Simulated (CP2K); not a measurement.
Runs of CP2K 2026.2 on TiRu. It takes space group Pm-3m (No. 221, cubic). The conventional cell has a = 3.067 Å, b = 3.067 Å, c = 3.067 Å, α = 90.00°, β = 90.00°, γ = 90.00°. Ru (site symmetry m-3m) has 8 Ti at 2.66 Å as nearest neighbours. Ti (site symmetry m-3m) has 8 Ru at 2.66 Å as nearest neighbours. 

```csv
task,level,points a segment of the path (NPOINTS),bands added on the path,gap on the mesh (eV),pressure (GPa)
single point,HLE16,-,-,none,(b)
single point,PBE,-,-,none,4.3
band structure,PBEsol,8,2,none,(a)
single point,PW91,-,-,none,4.4
band structure,LDA,8,2,none,-7.9
band structure,MS2,8,2,none,0.5
single point,revPBE,-,-,none,7.1
```

Alike in all rows: potentials or basis POTENTIAL_UZH Ru GTH-PBE-q16, Ti GTH-PBE-q12; TZVP-MOLOPT-PBE-GTH basis; no spin polarisation; cell as given; k mesh 9 × 9 × 9; smearing fermi-dirac 0.05 eV.

Estimate the missing entries.

(a) -3.0; (b) -36.4.

Caveats: the basis of atomic orbitals isn't converged, which shifts pressures, moduli and gaps; the potentials were made for another functional, which shifts forces and pressure (some runs); the potentials were made for a functional far from this one (some runs); the cell as given lies far from equilibrium (some runs).

A k mesh can miss the band edges, and the runs leave out spin-orbit coupling on Ru.

A gap of «none» marks a metal or a gap under the smearing width.

Wall time of the runs with 2 atoms in the input: revPBE single point, 63 s; LDA band structure, 64 s; PBE single point, 66 s; PW91 single point, 67 s; PBEsol band structure, 68 s; HLE16 single point, 70 s; MS2 band structure, 2.8 min. They ran on one thread of AMD EPYC 9R45 (Zen 5). The times give a sense of scale, and aren't a controlled comparison. The hosts were shared, so the times are rough.
